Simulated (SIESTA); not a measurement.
Crystal: TiS.

```
Ti S
1.0
     3.26717    0.00000    0.00000
    -1.63359    2.82945    0.00000
     0.00000    0.00000    3.21706
Ti S
1 1
Cartesian
  1.6336 0.9432 0.0000
  0.0000 0.0000 1.6085
```

The cell comes from a database or a generator and needn't be the stable form of this composition.

Base run:

| Property | Result |
| --- | --- |
| Program | SIESTA 5.4.2 |
| Functional | LDA |
| Potentials or basis | PseudoDojo 0.4 standard (LDA files) |
| Basis | DZP (energy shift 0.003 Ry; two zetas on semicore shells) |
| Grid cutoff | 800 Ry |
| Energy shift | 0.003 Ry |
| k mesh | 9 × 9 × 8 |
| Occupations | fermi-dirac, width 0.05 eV |
| Spin | no spin polarisation |

Its results: band gap on the k mesh none (metal or under the smearing width); pressure -7.4 GPa.

Task: The run is repeated on the same cell with these changes: functional from LDA to PBEsol; potentials or basis from PseudoDojo 0.4 standard (LDA files) to PseudoDojo 0.4 standard (PBEsol files). What comes out?

Result: Band gap on the k mesh none (metal or under the smearing width); pressure -3.7 GPa.

Caveats: the basis of atomic orbitals isn't converged, which shifts pressures, moduli and gaps.

Wall times with 2 atoms in the input: PBEsol band structure, 81 s; LDA band structure, 83 s. They ran on one thread of AMD EPYC 7R43 (Zen 3). This isn't a like-for-like benchmark. The hosts were shared, so the times are rough.
